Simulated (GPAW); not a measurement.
# AlN (P6_3mc) in GPAW: a series of runs

Aim: see how the results for AlN move with the level of theory and the settings. Levels: LDA, rSCAN+D4. Tasks: single point, relaxation of cell and atoms.

Everything below comes from runs of GPAW 26.7.0. Logs are shortened: lines on timing, memory, paths and dates and some standing lists are left out, and cuts for length are marked. The log counts tension as positive stress, the text compression.

**The experiment to reproduce.**

From “Self-assembly of well-separated AlN nanowires directly on sputtered metallic TiN films”, 2019, arxiv:1910.07391, for a bulk crystal of AlN at 10 K: band gap 6.034 eV (an exciton energy, a little under the gap).

The results are compared with them further down.

## Step 1: Starting point

It takes space group P6_3mc (No. 186, hexagonal). Conventional cell: a = 3.113 Å, b = 3.113 Å, c = 4.981 Å, α = 90.00°, β = 90.00°, γ = 120.00°. Al (site symmetry 3m) has 4 N at 1.89 Å as nearest neighbours. Around N (site symmetry 3m) lie 4 Al at 1.89 Å.

## Step 2: Single point, LDA

File run.py:

```python
from ase.dft.bandgap import bandgap
from ase.io import write
from ase.spacegroup import crystal
from ase.units import GPa
from gpaw import GPAW, PW

# Al 2b
# N 2b
atoms = crystal(['Al', 'N'],
                basis=[[0.6666666667, 0.3333333333, 0.5],
                       [0.6666666667, 0.3333333333, 0.88]],
                spacegroup=186, setting=1,  # P6_3mc
                cellpar=[3.113, 3.113, 4.981, 90.0, 90.0, 120.0],
                primitive_cell=True)

calc = GPAW(mode=PW(600),
            xc='LDA',
            kpts={'size': (8, 8, 5), 'gamma': True},
            occupations={'name': 'fermi-dirac', 'width': 0.05},
            nbands=18,
            convergence={'density': 1e-05, 'energy': 1e-05},
            maxiter=80,
            txt='gpaw.txt')
atoms.calc = calc
energy = atoms.get_potential_energy()
forces = atoms.get_forces()
stress = atoms.get_stress()
calc.write('gs.gpw')
write('result.traj', atoms)
print(f'Energy: {energy:.6f} eV')
print('Forces (eV/A):')
print(forces.round(4))
print('Stress (GPa):', (stress / GPa).round(3))
print('Fermi level:', round(calc.get_fermi_level(), 4), 'eV')
print(f'Gap: {bandgap(calc)[0]:.4f} eV, direct: {bandgap(calc, direct=True)[0]:.4f} eV')
```

Potentials or basis: the program's PAW data sets (release 1.2.1) made for this functional, pw.

On the command line:

```
OMP_NUM_THREADS=1 python run.py
```

gpaw.txt:

```text
__  _  _
 | _ |_)|_||  |
 |__||  | ||/\| - 26.7.0

Input parameters:
  mode=PW(ecut=600.0),
  convergence={'density': 1e-05, 'energy': 1e-05},
  kpts=MonkhorstPack(size=(8, 8, 5), gamma=True),
  maxiter=80,
  nbands=18,
  occupations=Occupations(name='fermi-dirac', width=0.05),
  xc=XC(name='LDA')

Diagonalizing LCAO Hamiltonian
Converting LCAO to pw mode

           N

           Al
        N

        Al

Atoms  # Å, Bohr magnetons
|   | symbol |         x |        y |        z |    initial magnetic moments |
|---|--------|-----------|----------|----------|-----------------------------|
| 0 |     Al |  1.556500 | 0.898646 | 2.490500 | ( 0.0000,  0.0000,  0.0000) |
| 1 |     Al | -0.000000 | 1.797291 | 0.000000 | ( 0.0000,  0.0000,  0.0000) |
| 2 |      N |  1.556500 | 0.898646 | 4.383280 | ( 0.0000,  0.0000,  0.0000) |
| 3 |      N | -0.000000 | 1.797291 | 1.892780 | ( 0.0000,  0.0000,  0.0000) |

Unit cell  # Å
| periodic |         x |        y |        z |  lengths |     angles |
|----------|-----------|----------|----------|----------|------------|
|      yes |  3.113000 | 0.000000 | 0.000000 | 3.113000 |  90.000000 |
|      yes | -1.556500 | 2.695937 | 0.000000 | 3.113000 |  90.000000 |
|      yes |  0.000000 | 0.000000 | 4.981000 | 4.981000 | 120.000000 |

Number of symmetries: 6
Symmetry operations  # r_c * U_cc + t_c -> r_c
|   | kind |            matrix            |
|---|------|------------------------------|
| 0 |  σ   |  1, 1, 0,  0,-1, 0,  0, 0, 1 |
| 1 |  E   |  1, 0, 0,  0, 1, 0,  0, 0, 1 |
| 2 |  C3  |  0, 1, 0, -1,-1, 0,  0, 0, 1 |
| 3 |  σ   |  0,-1, 0, -1, 0, 0,  0, 0, 1 |
| 4 |  σ   | -1, 0, 0,  1, 1, 0,  0, 0, 1 |
| 5 |  C3  | -1,-1, 0,  1, 0, 0,  0, 0, 1 |

BZ-sampling:
  Number of BZ points: 320
  Number of IBZ points: 40

  Monkhorst-Pack size: [8, 8, 5]
  Monkhorst-Pack shift: [0.0625, 0.0625, 0.0]

K-points  # in reciprocal-cell coordinates
|     |                                coordinates |     weight |
|-----|--------------------------------------------|------------|
|   0 | (  0.00000000,   0.00000000,   0.00000000) | 0.00312500 |
|   1 | (  0.00000000,   0.00000000,   0.20000000) | 0.00625000 |
|   2 | (  0.00000000,   0.00000000,   0.40000000) | 0.00625000 |
|   3 | (  0.12500000,   0.00000000,  -0.40000000) | 0.01875000 |
|   4 | (  0.12500000,   0.00000000,  -0.20000000) | 0.01875000 |
|   5 | (  0.12500000,   0.00000000,   0.00000000) | 0.01875000 |
|   6 | (  0.12500000,   0.00000000,   0.20000000) | 0.01875000 |
|   7 | (  0.12500000,   0.00000000,   0.40000000) | 0.01875000 |
|   8 | (  0.25000000,  -0.12500000,   0.00000000) | 0.01875000 |
|   9 | (  0.25000000,  -0.12500000,   0.20000000) | 0.03750000 |
| ... |                                            |            |
|  39 | (  0.50000000,   0.50000000,   0.40000000) | 0.01875000 |

Plane wave coefficients: 1418
Cutoff: 600.0 eV

Spin-components: 1 (collinear spins)
Bands:           18
Projectors:      20
Spin-degeneracy: 2
Datatype:        complex128

Density:
  Valence electrons: 16.0
  Components: 1
  Grid points: [18 18 30]
  Charge: 0.0  # |e|

Potential:
  Grid points: [18 18 30]

species:
  Al:
    name:    Aluminium
    Z:       13.0
    valence: 3
    core:    10
    charge:  0.0  # [|e|]
    compensation charges:
      type: gauss
      rc: 0.34  # [Å]
      lmax: 2
    cutoffs:
      filter: 1.91  # [Å]
      core: 2.36  # [Å]
    projectors
    | kind |    occ | energy [eV] | rcut [Å] |
    |------|--------|-------------|----------|
    |   3s |  2.000 |      -7.830 |    1.085 |
    |   3p |  1.000 |      -2.783 |    1.085 |
    |    s |        |      19.382 |    1.085 |
    |    p |        |      24.428 |    1.085 |
    |    d |        |       0.000 |    1.085 |

    Using partial waves for Al as LCAO basis

  N:
    name:    Nitrogen
    Z:       7.0
    valence: 5
    core:    2
    charge:  0.0  # [|e|]
    compensation charges:
      type: gauss
      rc: 0.18  # [Å]
      lmax: 2
    cutoffs:
      filter: 1.11  # [Å]
      core: 0.96  # [Å]
    projectors
    | kind |    occ | energy [eV] | rcut [Å] |
    |------|--------|-------------|----------|
    |   2s |  2.000 |     -18.420 |    0.603 |
    |   2p |  3.000 |      -7.237 |    0.529 |
    |    s |        |       8.791 |    0.603 |
    |    p |        |      19.974 |    0.529 |
    |    d |        |       0.000 |    0.577 |

    Using partial waves for N as LCAO basis

Reference energy: -16098.591502  # eV

eigensolver:
  PPCG
  Converge bands: occupied
  niter=2

density mixing:
  MSR1-Mixer
  Pratt-step length: 0.05
  Maximum mixing coefficient: 0.75
  Old densities: 10
  SVD Regularization: 0.005
  Good broyden scale: 1.0
  Trust region scale: 1.0
  Backstep threshold: 4.0
  History deletion threshold: 6.0
  Fourier metric: weight=20.0, sigma=0.015

occupation numbers:
  Fermi-Dirac:
    width: 0.0500  # eV

poisson solver:
  ecut: 4800.0  # eV

xc functional:
  name: None

convergence criteria:
- Maximum integral of absolute [dens]ity change: 1e-05 electrons / valence electron
- Maximum [total energy] change in last 3 cyles: 1e-05 eV / valence electron
- Maximum integral of absolute [eigenst]ate change: 4e-08 eV^2 / valence electron
maximum number of iterations: 80

SCF iterations
|iter     | |      energy | eigst |  dens |
|---------|-|-------------|-------|-------|
|iter:   1| |  -36.638673 | -0.27 |       |
|iter:   2| |  -35.600108 | -2.05 | -0.55 |
|iter:   3| |  -32.525937 | -0.78 | -0.61 |
|iter:   4| |  -32.503004 | -2.97 | -1.25 |
|iter:   5| |  -32.499253 | -3.56 | -1.57 |
|iter:   6| |  -32.499306 | -5.87 | -2.74 |
|iter:   7| |  -32.499316c| -6.57 | -3.15 |
|iter:   8| |  -32.499316c| -7.90c| -4.31 |
|iter:   9| |  -32.499316c| -7.58c| -4.60 |
|iter:  10| |  -32.499316c| -8.56c| -5.12c|

Converged in 10 steps
Energy contributions relative to reference atoms: (reference = -16098.591502)

Energy contributions:
  Kinetic:          32.155730
  Coulomb:         -27.307257
  Zero:             -0.041873
  External:          0.000000
  Xc:              -37.305916
  Entropy:          -0.000000
  Spinorbit:         0.000000
  ----------------------------
  Free energy:     -32.499316
  Extrapolated:    -32.499316

dipole moment: (-0.000000, -0.000001, -6.848917)  # |e|*Ang

Fermi level: 6.782
Eigenvalues  # (at kpt = [0.000, 0.000, 0.000])
| band index |      eig [eV] | occ [0-2] |
|------------|---------------|-----------|
|          0 |        -9.184 |     2.000 |
|          1 |        -6.967 |     2.000 |
|          2 |        -0.185 |     2.000 |
|          3 |         5.018 |     2.000 |
|          4 |         5.018 |     2.000 |
|          5 |         5.672 |     2.000 |
[... 8 lines left out ...]
|         14 |        18.817 |     0.000 |
|         15 |        18.817 |     0.000 |
|        ... |               |           |
|         17 |        20.534 |     0.000 |

Gap: 4.245 eV
Transition (v -> c):
  (s=0, k=0, n=7, [0.00, 0.00, 0.00]) -> (s=0, k=0, n=8, [0.00, 0.00, 0.00])
No difference between direct/indirect transitions

Forces  # eV/Ang
|        x |        y |        z |
|----------|----------|----------|
|  0.00000 |  0.00000 | -0.11974 |  # Al   0
| -0.00000 |  0.00000 | -0.11977 |  # Al   1
| -0.00000 |  0.00000 |  0.11916 |  # N    2
|  0.00000 | -0.00000 |  0.11924 |  # N    3

Stress tensor  # eV/Ang^3
|         x |         y |        z |
|-----------|-----------|----------|
|  0.069864 | -0.000000 | 0.000000 |
| -0.000000 |  0.069864 | 0.000000 |
|  0.000000 |  0.000000 | 0.059469 |

# Writing to gs.gpw (mode='')
```

Wall time 16 s (1 thread of Arm Neoverse V2, shared host); peak memory 0.16 GiB.

Results:

| Quantity | Value |
| --- | --- |
| Free energy | -32.4993 eV |
| Pressure | -10.6 GPa |
| Largest force | 0.120 eV/Å |
| Band gap on the k mesh | 4.25 eV, direct |

Forces in eV/Å, atoms in the order of the input:
```
Al   0.000  0.000 -0.120
Al   0.000  0.000 -0.120
N    0.000  0.000  0.119
N    0.000  0.000  0.119
```

Levels at points of the mesh, in eV from the valence-band top:
```
           k point  band 4  band 5  band 6  band 7  band 8  band 9  band 10  band 11  band 12  band 13
(0.00, 0.00, 0.00)   -0.84   -0.84   -0.18   -0.18    0.00    4.25     6.55    10.51    10.97    10.97
(0.50, 0.50, 0.00)   -4.18   -3.37   -2.09   -1.80   -0.67    5.67     5.69     8.11    10.18    10.74
```

Caveat: the cutoff is short for stress and forces, so pressures can be off by a GPa or more.

## Step 3: Relaxation of cell and atoms, rSCAN+D4

File run.py:

```python
from ase.calculators.mixing import SumCalculator
from ase.filters import FrechetCellFilter
from ase.io import read, write
from ase.optimize import BFGS
from dftd4.ase import DFTD4
from gpaw import GPAW, PW

atoms = read('POSCAR')

calc = GPAW(mode=PW(800),
            xc='MGGA_X_RSCAN+MGGA_C_RSCAN',
            kpts={'size': (7, 7, 4), 'gamma': True},
            occupations={'name': 'fermi-dirac', 'width': 0.05},
            nbands=18,
            convergence={'density': 1e-05, 'energy': 1e-05},
            maxiter=150,
            txt='gpaw.txt')
atoms.calc = SumCalculator([calc, DFTD4(method='rscan')])
opt = BFGS(FrechetCellFilter(atoms), trajectory='relax.traj', logfile='-')
done = opt.run(fmax=0.05, steps=40)
calc.write('gs.gpw')
write('result.traj', atoms)
print('Converged:', done)
print('Cell:', atoms.cell.cellpar().round(4))
print('Volume:', round(atoms.get_volume(), 4))
print(atoms.get_scaled_positions().round(5))
```

File POSCAR:

```
AlN
1.0
    3.1130000000      0.0000000000      0.0000000000
   -1.5565000000      2.6959370820      0.0000000000
    0.0000000000      0.0000000000      4.9810000000
Al N
2 2
Direct
    0.6666666667      0.3333333333      0.5000000000
    0.3333333333      0.6666666667      0.0000000000
    0.6666666667      0.3333333333      0.8800000000
    0.3333333333      0.6666666667      0.3800000000
```

Potentials or basis: GPAW PAW data sets (gpaw-data 1.2.1), pw.

On the command line:

```
OMP_NUM_THREADS=1 python run.py
```

It took 12 min on 1 thread of Arm Neoverse V1, shared host; peak memory 0.46 GiB.

It converged, with:

* Free energy: -43.0964 eV
* Relaxed volume: 10.28 Å³/atom
* Relaxed cell: a = 3.095 Å, b = 3.095 Å, c = 4.958 Å, α = 90.00°, β = 90.00°, γ = 120.00°
* Space group after relaxing (to 0.05 Å): P6_3mc (No. 186)
* Energy gained by relaxing: 1.4 meV/atom
* Ionic steps: 5
* Pressure after relaxing: 0.0 GPa
* Largest force after relaxing: 0.007 eV/Å
* Band gap on the k mesh: 5.06 eV, direct
* Dispersion energy per atom: -0.140 eV

Forces on the atoms (eV/Å):
```
Al  0.000 0.000 0.007
Al  0.000 0.000 0.007
N   0.000 0.000 0.001
N   0.000 0.000 0.001
```

Stress tensor (GPa, compression positive):
```
 0.10  0.00  0.00
 0.00  0.10  0.00
 0.00  0.00 -0.09
```

Step by step:
```csv
step,energy change (eV),largest force (eV/Å),pressure (GPa),volume (Å³)
1,0.0000,0.1298,-3.38,41.80
2,-0.0024,0.0779,-2.91,41.70
3,-0.0055,0.0760,-0.92,41.31
4,-0.0056,0.0632,-0.56,41.24
5,-0.0057,0.0070,0.04,41.13
```

Final structure:
```xyz
4
Lattice="3.0951 0.0000 0.0000 -1.5476 2.6805 0.0000 0.0000 0.0000 4.9576" Properties=species:S:1:pos:R:3 pbc="T T T"
Al    1.5476    0.8935    2.4748
Al    0.0000    1.7870   -0.0041
N     1.5476    0.8935    4.3679
N     0.0000    1.7870    1.8891
```

Levels at points of the mesh, in eV from the valence-band top:
| k point | band 4 | band 5 | band 6 | band 7 | band 8 | band 9 | band 10 | band 11 | band 12 | band 13 |
| --- | --- | --- | --- | --- | --- | --- | --- | --- | --- | --- |
| (0.00, 0.00, 0.00) | -0.91 | -0.91 | -0.23 | -0.23 | 0.00 | 5.06 | 7.63 | 11.74 | 12.12 | 12.12 |
| (0.00, 0.00, 0.50) | -3.39 | -0.58 | -0.58 | -0.58 | -0.58 | 7.38 | 7.38 | 11.42 | 11.42 | 12.44 |

Caveat: the real-space grid changes only in steps as the cell moves; the PAW data sets were made with another functional, which shifts forces and pressure a little.

## Step 4: Comparison with measurements

Step 2. Against the measured gap of AlN, 6.034 eV (an exciton energy, a little under the gap; 10 K; quoted in “Self-assembly of well-separated AlN nanowires directly on sputtered metallic TiN films”, 2019, arxiv:1910.07391), the calculated 4.25 eV is off by -1.79 eV. 2 values of this kind are on record (6.034 to 6.0343 eV); this one was drawn at random. The value is that of LDA, without temperature or zero-point motion. Semilocal functionals fall short of measured gaps as a rule.
